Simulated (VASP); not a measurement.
# TlBr (Pm-3m) in VASP: a series of runs

Runs on TlBr. Level: PBE. Tasks: electric field gradients.

All numbers are computed with VASP 6.6.1; they aren't measurements. Logs are shortened: lines on timing, memory, paths and dates and some standing lists are left out, and cuts for length are marked.

## 1. The undisturbed crystal

Symmetry: Pm-3m, No. 221, cubic system. The conventional cell has a = 3.970 Å, b = 3.970 Å, c = 3.970 Å, α = 90.00°, β = 90.00°, γ = 90.00°. Tl (site symmetry m-3m) has 8 Br at 3.44 Å as nearest neighbours. Around Br (site symmetry m-3m) lie 8 Tl at 3.44 Å.

## 2. Electric field gradients, PBE (z stretched by +1 % at fixed volume, PAW files)

Input file INCAR:

```
PREC = Accurate ; ENCUT = 520
EDIFF = 1E-8 ; ISMEAR = -1
SIGMA = 0.01 ; LREAL = F
LASPH = T ; NELM = 80
ALGO = Fast ; ISIF = 2
LWAVE = F ; LCHARG = F
GGA = PE ; LEFG = T
NBANDS = 17
```

Input file KPOINTS:

```
Automatic mesh
0
Gamma
  6 6 6
```

Input file POSCAR:

```
TlBr
1.0
    3.9502976451      0.0000000000      0.0000000000
    0.0000000000      3.9502976451      0.0000000000
    0.0000000000      0.0000000000      4.0097000000
Tl Br
1 1
Direct
    0.0000000000      0.0000000000      0.0000000000
    0.5000000000      0.5000000000      0.5000000000
```

Potentials or basis: VASP PAW PBE potentials, release 64 (Tl_d, Br).

Launch:

```bash
cat potpaw_PBE.64/Tl_d/POTCAR potpaw_PBE.64/Br/POTCAR > POTCAR
mpirun -np 1 vasp_std > vasp.out
```

OUTCAR:

```text
PREC = Accurate
   ENCUT = 520
   EDIFF = 1E-8
   ISMEAR = -1
   LREAL = F
   LASPH = T
   NELM = 80
   ISIF = 2
   GGA = PE

 ion  position               nearest neighbor table
   1  0.000  0.000  0.000-   2 3.44   2 3.44   2 3.44   2 3.44   2 3.44   2 3.44   2 3.44   2 3.44

   2  0.500  0.500  0.500-   1 3.44   1 3.44   1 3.44   1 3.44   1 3.44   1 3.44   1 3.44   1 3.44

  LATTYP: Found a simple tetragonal cell.
 ALAT       =     3.9502976451
 C/A-ratio  =     1.0150374377

  Lattice vectors:

 A1 = (   3.9502976451,   0.0000000000,   0.0000000000)
 A2 = (   0.0000000000,   3.9502976451,   0.0000000000)
 A3 = (   0.0000000000,   0.0000000000,   4.0097000000)

Analysis of symmetry for initial positions (statically):
=====================================================================
 Subroutine PRICEL returns:
 Original cell was already a primitive cell.

 Routine SETGRP: Setting up the symmetry group for a
 simple tetragonal supercell.

 Subroutine GETGRP returns: Found 16 space group operations
 (whereof 16 operations were pure point group operations)
 out of a pool of 16 trial point group operations.

The static configuration has the point symmetry D_4h.

Analysis of symmetry for dynamics (positions and initial velocities):
=====================================================================
 Subroutine PRICEL returns:
 Original cell was already a primitive cell.

 Routine SETGRP: Setting up the symmetry group for a
 simple tetragonal supercell.

 Subroutine GETGRP returns: Found 16 space group operations
 (whereof 16 operations were pure point group operations)
 out of a pool of 16 trial point group operations.

The dynamic configuration has the point symmetry D_4h.

 Subroutine INISYM returns: Found 16 space group operations
 (whereof 16 operations are pure point group operations),
 and found     1 'primitive' translations

----------------------------------------------------------------------------------------

                                     Primitive cell

  volume of cell :      62.5708

  direct lattice vectors                    reciprocal lattice vectors
     3.950297645  0.000000000  0.000000000     0.253145482  0.000000000  0.000000000
     0.000000000  3.950297645  0.000000000     0.000000000  0.253145482  0.000000000
[... 127 lines left out ...]
  ---------------------------------------------------
  ext. energy  EPLUGINS =         0.00000000
  ---------------------------------------------------
  free energy    TOTEN  =        -5.52741434 eV

  energy without entropy =       -5.52741434  energy(sigma->0) =       -5.52741434

 E-fermi :   2.7684     XC(G=0):  -9.0052

 val. band max:        2.4924962539   @ k =   0.0000   0.0000   0.5000
 cond. band min:       4.2742866554   @ k =   0.5000   0.0000   0.0000
 fundamental gap:      1.7817904015
 Fermi energy:         2.7683857274

 k-point     1 :       0.0000    0.0000    0.0000
  band No.  band energies     occupation
      1     -11.3152      2.00000
      2      -7.6650      2.00000
      3      -7.6495      2.00000
      4      -7.4768      2.00000
      5      -7.4761      2.00000
      6      -7.4761      2.00000
[... 457 lines left out ...]
      4      -7.5043      2.00000
      5      -7.4950      2.00000
      6      -7.4535      2.00000
[... 9 lines left out ...]
     16      13.4591      0.00000
     17      14.0346      0.00000

 [... further k-points ...]

------------------------ aborting loop because EDIFF is reached ----------------------------------------

  FORCE on cell =-STRESS in cart. coord.  units (eV):
  Direction    XX          YY          ZZ          XY          YZ          ZX
  --------------------------------------------------------------------------------------
  -------------------------------------------------------------------------------------
  Total        0.5959283      0.5959283      0.4509495      0.0000000      0.0000000      0.0000000
  in kB       15.2592471     15.2592471     11.5469423      0.0000000      0.0000000      0.0000000
  external PRESSURE =      14.0218122 kB  Pullay stress =       0.0000000 kB

 VOLUME and BASIS-vectors are now :
 -----------------------------------------------------------------------------
  energy-cutoff  :      520.00
  volume of cell :       62.57
      direct lattice vectors                 reciprocal lattice vectors
     3.950297645  0.000000000  0.000000000     0.253145482  0.000000000  0.000000000
     0.000000000  3.950297645  0.000000000     0.000000000  0.253145482  0.000000000
     0.000000000  0.000000000  4.009700000     0.000000000  0.000000000  0.249395217

 POSITION                                       TOTAL-FORCE (eV/Angst)
 -----------------------------------------------------------------------------------
      0.00000      0.00000      0.00000         0.000000      0.000000      0.000000
      1.97515      1.97515      2.00485         0.000000      0.000000      0.000000
 -----------------------------------------------------------------------------------
    total drift:                                0.000000     -0.000000     -0.000000

  FREE ENERGIE OF THE ION-ELECTRON SYSTEM (eV)
  ---------------------------------------------------
  free  energy   TOTEN  =        -5.5274143373 eV

  energy  without entropy=       -5.5274143373  energy(sigma->0) =       -5.52741434

 Electric field gradients (V/A^2)
---------------------------------------------------------------------
 ion       V_xx      V_yy      V_zz      V_xy      V_xz      V_yz
---------------------------------------------------------------------
   1       0.795     0.795    -1.590    -0.000     0.000     0.000
   2      -4.108    -4.108     8.216    -0.000    -0.000     0.000
---------------------------------------------------------------------

 Electric field gradients after diagonalization (V/A^2)
 (convention: |V_zz| > |V_xx| > |V_yy|)
----------------------------------------------------------------------
 ion       V_xx      V_yy      V_zz     asymmetry (V_yy - V_xx)/ V_zz
----------------------------------------------------------------------
   1       0.795     0.795    -1.590       0.000
   2      -4.108    -4.108     8.216       0.000
----------------------------------------------------------------------

           NMR quadrupolar parameters

 Cq : quadrupolar parameter    Cq=e*Q*V_zz/h
 eta: asymmetry parameters     (V_yy - V_xx)/ V_zz
 Q  : nuclear electric quadrupole moment in mb (millibarn)
----------------------------------------------------------------------
 ion       Cq(MHz)       eta       Q (mb)
----------------------------------------------------------------------
   1      -0.004       0.000       1.000
   2       0.020       0.000       1.000
----------------------------------------------------------------------
```

Run time: 24 s. Hardware: 1 thread of Intel Xeon Platinum 8488C (Sapphire Rapids), shared host; peak memory 0.18 GiB.

Results:

```yaml
Free_energy: -5.5274 eV
Pressure: 1.4 GPa
Band_gap_on_the_k_mesh: 1.78 eV, indirect (least direct gap 1.83 eV)
```

Stress tensor (GPa, compression positive):
```
1.53 0.00 0.00
0.00 1.53 0.00
0.00 0.00 1.15
```

Levels at points of the mesh, in eV from the valence-band top:
```csv
k point,band 7,band 8,band 9,band 10,band 11,band 12,band 13,band 14
"(0.00, 0.00, 0.00)",-4.70,-1.44,-1.32,-1.32,6.91,7.02,7.14,7.27
"(0.50, 0.00, 0.00)",-5.59,-0.91,-0.82,-0.04,1.78,5.60,5.85,7.95
"(0.50, 0.50, 0.00)",-3.74,-3.00,-3.00,-0.82,4.79,4.79,7.28,7.60
"(0.00, 0.00, 0.50)",-5.66,-0.84,-0.84,0.00,1.87,5.77,5.77,7.97
"(0.50, 0.00, 0.50)",-3.82,-3.02,-3.01,-0.75,4.81,4.95,7.44,7.70
"(0.50, 0.50, 0.50)",-2.78,-2.00,-2.00,-1.96,2.06,2.06,2.15,12.66
```

Electric field gradients, principal values (V/Å²):
```tsv
atom	Vxx	Vyy	Vzz
1 Tl	0.795	0.795	-1.590
2 Br	-4.108	-4.108	8.216
```

Caveat: spin-orbit coupling is left out, which as a rule narrows the gap of such compounds by several tenths of an eV. A k mesh can miss the band edges.

(Part 1 of 2 ends here.)
